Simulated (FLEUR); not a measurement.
# SnSb (Stistaite) (R-3m) in FLEUR: single point with PBE

Aim: the single point of SnSb (Stistaite) with PBE.

Program: FLEUR MaX-R8.1 (later development tree). These are calculated values, not measurements. Logs are shortened: lines on timing, memory, paths and dates and some standing lists are left out, and cuts for length are marked.

### Step 1. The structure

It takes space group R-3m (No. 166, trigonal). The conventional cell has a = 4.307 Å, b = 4.307 Å, c = 10.721 Å, α = 90.00°, β = 90.00°, γ = 120.00°. Sb (site symmetry -3m) has 6 Sn at 3.06 Å as nearest neighbours. Sn (site symmetry -3m) is surrounded by 6 Sb at 3.06 Å.

### Step 2. Single point, PBE

Contents of inp.xml:

```xml
<?xml version="1.0" encoding="UTF-8" standalone="no"?>
<fleurInput fleurInputVersion="0.39">
   <comment>
      SnSb                                                                                                
   </comment>
   <calculationSetup>
      <cutoffs Kmax="4.1" Gmax="12.7" GmaxXC="12.7" numbands="0"/>
      <scfLoop itmax="60" minDistance="0.00001" maxIterBroyd="15" imix="Anderson" alpha="0.05" precondParam="0.0" spinf="2.0" sdNocoIR="T"/>
      <coreElectrons ctail="T" frcor="F" kcrel="0" coretail_lmax="0"/>
      <xcFunctional name="pbe" relativisticCorrections="F"/>
      <magnetism jspins="1"/>
      <soc l_soc="F" theta="0.0" phi="0.0" spav="F"/>
      <expertModes spex="0" secvar="F"/>
      <geometryOptimization l_f="T" forcealpha="1.0" forcemix="BFGS" epsdisp="0.0005" epsforce="0.0002"/>
      <ldaU l_linMix="F" mixParam="0.05" spinf="1.0"/>
   </calculationSetup>
   <cell>
      <bzIntegration valenceElectrons="43.0" mode="hist" fermiSmearingEnergy="0.00183747">
         <kPointListSelection listName="default-1"/>
         <!-- k-points included here -->
         <xi:include xmlns:xi="http://www.w3.org/2001/XInclude" href="kpts.xml"> </xi:include>
      </bzIntegration>
      <!-- symmetry operations included here -->
      <xi:include xmlns:xi="http://www.w3.org/2001/XInclude" href="sym.xml"> </xi:include>
      <bulkLattice scale="1.0">
         <bravaisMatrix>
            <row-1>    4.0693639814836287     2.3494483901933219     6.7534038146747495</row-1>
            <row-2>   -4.0693639814836287     2.3494483901933219     6.7534038146747495</row-2>
            <row-3>    0.0000000000000000    -4.6988967801976713     6.7534038146747495</row-3>
         </bravaisMatrix>
      </bulkLattice>
   </cell>
   <atomSpecies>
      <species name="Antimony (Sb)" element="Sb" atomicNumber="51">
         <mtSphere radius="2.6" gridPoints="879" logIncrement="0.015"/>
         <atomicCutoffs lmax="11" lnonsphr="8"/>
         <electronConfig flipSpins="F">
            <coreConfig>(1s1/2) (2s1/2) (2p1/2) (2p3/2) (3s1/2) (3p1/2) (3p3/2) (4s1/2) (3d3/2) (3d5/2)</coreConfig>
            <valenceConfig>(4p1/2) (4p3/2) (5s1/2) (4d3/2) (4d5/2) (5p1/2) (5p3/2)</valenceConfig>
            <stateOccupation state="(5p1/2)" spinUp="0.500000" spinDown="0.500000"/>
            <stateOccupation state="(5p3/2)" spinUp="1.000000" spinDown="1.000000"/>
         </electronConfig>
         <energyParameters s="5" p="5" d="5" f="4"/>
         <lo type="SCLO" l="1" n="4" eDeriv="0"/>
         <lo type="SCLO" l="1" n="4" eDeriv="1"/>
         <lo type="SCLO" l="2" n="4" eDeriv="0"/>
         <lo type="SCLO" l="2" n="4" eDeriv="1"/>
         <lo type="SCLO" l="0" n="5" eDeriv="2"/>
         <lo type="SCLO" l="3" n="4" eDeriv="2"/>
      </species>
      <species name="Tin (Sn)" element="Sn" atomicNumber="50">
         <mtSphere radius="2.6" gridPoints="879" logIncrement="0.015"/>
         <atomicCutoffs lmax="11" lnonsphr="8"/>
         <electronConfig flipSpins="F">
            <coreConfig>(1s1/2) (2s1/2) (2p1/2) (2p3/2) (3s1/2) (3p1/2) (3p3/2) (3d3/2) (3d5/2)</coreConfig>
            <valenceConfig>(4s1/2) (4p1/2) (4p3/2) (5s1/2) (4d3/2) (4d5/2) (5p1/2) (5p3/2)</valenceConfig>
            <stateOccupation state="(5p1/2)" spinUp="0.333333" spinDown="0.333333"/>
            <stateOccupation state="(5p3/2)" spinUp="0.666667" spinDown="0.666667"/>
         </electronConfig>
         <energyParameters s="5" p="5" d="4" f="4"/>
         <lo type="SCLO" l="0" n="4" eDeriv="0"/>
         <lo type="SCLO" l="1" n="4" eDeriv="0"/>
         <lo type="SCLO" l="1" n="4" eDeriv="1"/>
         <lo type="SCLO" l="2" n="4" eDeriv="2"/>
         <lo type="SCLO" l="3" n="4" eDeriv="2"/>
      </species>
   </atomSpecies>
   <atomGroups>
      <atomGroup species="Antimony (Sb)">
         <relPos label="                   1">1.000/2.000 1.000/2.000 1.000/2.000</relPos>
         <force calculate="T" relaxXYZ="TTT"/>
      </atomGroup>
      <atomGroup species="Tin (Sn)">
         <relPos label="                   2">.0000000000 .0000000000 .0000000000</relPos>
         <force calculate="T" relaxXYZ="TTT"/>
      </atomGroup>
   </atomGroups>
   <output dos="F" band="F" slice="F">
      <checks vchk="F" cdinf="F"/>
      <bandDOS minEnergy="-.5*Htr" maxEnergy="0.5*Htr" sigma="0.015" storeEVData="T"/>
      <vacuumDOS vacdos="F" integ="F" star="F" nstars="0" locx1="0.0" locy1="0.0" locx2="0.0" locy2="0.0" nstm="0" tworkf="0.0"/>
      <unfoldingBand unfoldBand="F" supercellX="1" supercellY="1" supercellZ="1"/>
      <plotting iplot="0" polar="F">
         <plot TwoD="T" vec1="  1.0  0.0  0.0" vec2="  0.0  1.0  0.0" vec3="  0.0  0.0  1.0" zero="  0.0  0.0  0.0" file="plot"/>
      </plotting>
      <chargeDensitySlicing numkpt="0" minEigenval="0.0" maxEigenval="0.0" nnne="0" pallst="F"/>
      <specialOutput eonly="F"/>
      <moessbauerParams electricFieldGradient="T" isomerShift="T" coreHyperfine="T" valenceHyperfine="T"/>
      <magneticCircularDichroism mcd="F" energyLo="-10.0" energyUp="0.0"/>
   </output>
  <!-- We include the file relax.xml here to enable relaxations (see documentation) -->
  <xi:include xmlns:xi="http://www.w3.org/2001/XInclude" href="relax.xml"> <xi:fallback/> </xi:include>
</fleurInput>
```

Contents of crystal.txt:

```
SnSb
&input cartesian=F /
2.1534146819  1.2432745463  3.5737473948
-2.1534146819  1.2432745463  3.5737473948
0.0000000000  -2.4865490925  3.5737473948
1.8897261246
1.0 1.0 1.0

2
51 0.5000000000  0.5000000000  0.5000000000
50 0.0000000000  0.0000000000  0.0000000000

&kpt div1=8 div2=8 div3=8 gamma=T /
```

Potentials or basis: all-electron, FLAPW.

Launch:

```
$ inpgen -f crystal.txt -profile fastHighL
$ # inp.xml edited to the form shown
$ fleur_MPI
```

What it wrote:

```text
Welcome to FLEUR        (www.flapw.de)
      MaX-Release 8.1          (www.max-centre.eu)

 ========== k-point set info ==========
 Selected k-point list: default-1
 k-point list type: mesh
 8 x 8 x 8
 Number of k points: 65

 ------------Calculation Setup---------------------------
 Number of MPI-tasks      :            1
 Number of PE/node        :            1
 Number of OMP-threads    :            1
 Most efficient MPI parallelization for:
           1           5          13          65
 Additional eigenvalue parallelization possible
 Number of basis functions:          547
 Approximate size of matrices (H+S) per k-point:         0.004 GB
 --------------------------------------------------------
 Iteration:     1   Distance:       4.62358461 me/bohr^3
 Iteration:     2   Distance:       4.33137081 me/bohr^3
 Iteration:     3   Distance:       1.56503733 me/bohr^3
 Iteration:     4   Distance:       0.42373063 me/bohr^3
 Iteration:     5   Distance:       0.33875003 me/bohr^3
 Iteration:     6   Distance:       0.05922552 me/bohr^3
 Iteration:     7   Distance:       0.01414599 me/bohr^3
 Iteration:     8   Distance:       0.01323926 me/bohr^3
 Iteration:     9   Distance:       0.00234971 me/bohr^3
 Iteration:    10   Distance:       0.00029674 me/bohr^3
 Iteration:    11   Distance:       0.00022658 me/bohr^3
 Iteration:    12   Distance:       0.00002967 me/bohr^3
 Iteration:    13   Distance:       0.00001443 me/bohr^3
 Iteration:    14   Distance:       0.00000325 me/bohr^3

 ********************************************************************
 Run finished successfully
 Stop message:
   Structural relaxation: Done
 ********************************************************************
```

out.xml (last iteration):

```text
<iteration numberForCurrentRun="   15" overallNumber="   15">
         <energyParameters units="Htr">
            <atomicEP atomType="1" spin="1" branch="5s" branchLowest="-5.03" branchHighest="0.55" value="-0.0877444220"/>
            <atomicEP atomType="1" spin="1" branch="5p" branchLowest="-3.30" branchHighest="1.19" value="0.1614194847"/>
            <atomicEP atomType="1" spin="1" branch="5d" branchLowest="-0.77" branchHighest="2.32" value="0.3799930694"/>
            <atomicEP atomType="1" spin="1" branch="4f" branchLowest="-9.99" branchHighest="1.71" value="0.5320783660"/>
            <loAtomicEP atomType="1" spin="1" branch="4p" branchLowest="-27.11" branchHighest="-3.30" value="-3.3102284862"/>
            <loAtomicEP atomType="1" spin="1" branch="4p" branchLowest="-27.11" branchHighest="-3.30" value="-3.3102284862"/>
            <loAtomicEP atomType="1" spin="1" branch="4d" branchLowest="-18.50" branchHighest="-0.77" value="-0.7920731976"/>
            <loAtomicEP atomType="1" spin="1" branch="4d" branchLowest="-18.50" branchHighest="-0.77" value="-0.7920731976"/>
            <loAtomicEP atomType="1" spin="1" branch="5s" branchLowest="-5.03" branchHighest="0.55" value="-0.0877444220"/>
            <loAtomicEP atomType="1" spin="1" branch="4f" branchLowest="-9.99" branchHighest="1.71" value="0.5320791525"/>
            <atomicEP atomType="2" spin="1" branch="5s" branchLowest="-4.49" branchHighest="0.73" value="-0.0153192330"/>
            <atomicEP atomType="2" spin="1" branch="5p" branchLowest="-2.86" branchHighest="1.36" value="0.1998254672"/>
            <atomicEP atomType="2" spin="1" branch="4d" branchLowest="-16.95" branchHighest="-0.48" value="-0.5073158051"/>
            <atomicEP atomType="2" spin="1" branch="4f" branchLowest="-9.99" branchHighest="1.83" value="0.5498523961"/>
            <loAtomicEP atomType="2" spin="1" branch="4s" branchLowest="-30.61" branchHighest="-4.49" value="-4.4906207405"/>
            <loAtomicEP atomType="2" spin="1" branch="4p" branchLowest="-25.23" branchHighest="-2.86" value="-2.8738051236"/>
            <loAtomicEP atomType="2" spin="1" branch="4p" branchLowest="-25.23" branchHighest="-2.86" value="-2.8738051236"/>
            <loAtomicEP atomType="2" spin="1" branch="4d" branchLowest="-16.95" branchHighest="-0.48" value="-0.5200209421"/>
            <loAtomicEP atomType="2" spin="1" branch="4f" branchLowest="-9.99" branchHighest="1.83" value="0.5498536868"/>
         </energyParameters>
         <eigenvalues>
            <eigenvaluesAt spin="1" ikpt="1" k_x="0.00000000" k_y="0.00000000" k_z="0.00000000">
                      -4.4906194102       -3.3003444391       -3.3003143886       -3.3003143886       -2.8653585124
                      -2.8653585124       -2.8653246732       -0.7949489978       -0.7949489978       -0.7945521530
                      -0.7945111039       -0.7945111039       -0.5222142821       -0.5222142821       -0.5218525432
                      -0.5218500527       -0.5218500527       -0.1666190413        0.1775541727        0.2311297554
                       0.2383085243        0.2383085243        0.4328428107        0.4328428107        0.4351151449
                       0.4598582764        0.4677659248        0.4677659248        0.5253544583        0.5595361889
[... 78 lines left out ...]
            <coreIsomerShift atomType="2" isTotal="193625.54528">
               <shell n="1" l="0" isomerShift="169345.33284"/>
               <shell n="2" l="0" isomerShift="19846.78050"/>
               <shell n="2" l="1" isomerShift="477.90473"/>
               <shell n="3" l="0" isomerShift="3855.29061"/>
               <shell n="3" l="1" isomerShift="100.23658"/>
               <shell n="3" l="2" isomerShift="0.00002"/>
            </coreIsomerShift>
            <isomerShift atomType="1" nucleusRadius="0.0001171" averageDensity="212740.49264"/>
            <isomerShift atomType="2" nucleusRadius="0.0001161" averageDensity="194473.99651"/>
            <electricFieldGradient atomType="1" VXX="-0.02863" VYY="-0.02863" VZZ="0.05727" asymParam="0.00000">
            </electricFieldGradient>
            <electricFieldGradient atomType="2" VXX="-0.00672" VYY="-0.00672" VZZ="0.01344" asymParam="0.00000">
            </electricFieldGradient>
         </moessbauerParams>
         <totalEnergy                                    value="   -12662.6701224201" units="Htr">
            <sumOfEigenvalues                            value="    -7653.8403697172">
               <coreElectrons value="-7595.4905597965"/>
               <valenceElectrons value="-58.3498099207"/>
            </sumOfEigenvalues>
            <densityCoulombPotentialIntegral value="-20561.1016770535"/>
            <densityEffectivePotentialIntegral value="-20999.7547864705"/>
            <chargeDenXCDenIntegral value="-336.1069926621"/>
            <FockExchangeEnergyValence value="0.0000000000"/>
            <FockExchangeEnergyCore value="0.0000000000"/>
            <atomTypeDependentContributions atomType="1">
               <electronNucleiInteractionDifferentMTs value="7857.1021661590"/>
               <MadelungTerm value="-25.1571973966"/>
            </atomTypeDependentContributions>
            <atomTypeDependentContributions atomType="2">
               <electronNucleiInteractionDifferentMTs value="7485.8612900759"/>
               <MadelungTerm value="-23.8060543530"/>
            </atomTypeDependentContributions>
            <tkbTimesEntropy value="0.0002086699"/>
            <freeEnergy value="-12662.6703310900"/>
            <extrapolationTo0K value="-12662.6702267551"/>
         </totalEnergy>
         <totalForcesOnRepresentativeAtoms units="Htr/bohr">
            <forceTotal atomType="1" x="0.000000" y="0.000000" z="10.130106" F_x="0.00000000" F_y="0.00000000" F_z="0.00000000"/>
            <forceTotal atomType="2" x="0.000000" y="0.000000" z="0.000000" F_x="0.00000000" F_y="0.00000000" F_z="0.00000000"/>
         </totalForcesOnRepresentativeAtoms>
      </iteration>
```

It took 3.1 min on 1 thread of Arm Neoverse V1, shared host; peak memory 0.09 GiB.

What came out:

| Item | Value |
| --- | --- |
| Free energy | -344568.8133 eV |
| Band gap on the k mesh | none (metal or under the smearing width) |
| Valence electrons inside the program's atomic spheres | Sb 19.00; Sn 20.09 (radii Sb 2.6, Sn 2.6 bohr) |

Core levels (eV from the Fermi level):
| atom | levels |
| --- | --- |
| 1 Sb | 1s1/2 -30281.0, 2s1/2 -4602.6, 2p1/2 -4305.5, 2p3/2 -4053.7, 3s1/2 -898.7, 3p1/2 -777.2, 3p3/2 -730.8, 4s1/2 -144.0, 3d3/2 -516.5, 3d5/2 -506.8 |
| 2 Sn | 1s1/2 -28991.2, 2s1/2 -4371.6, 2p1/2 -4083.1, 2p3/2 -3852.4, 3s1/2 -840.1, 3p1/2 -722.9, 3p3/2 -680.8, 3d3/2 -473.7, 3d5/2 -465.0 |

The run has no spin-orbit coupling, so splittings on Sb are missing.
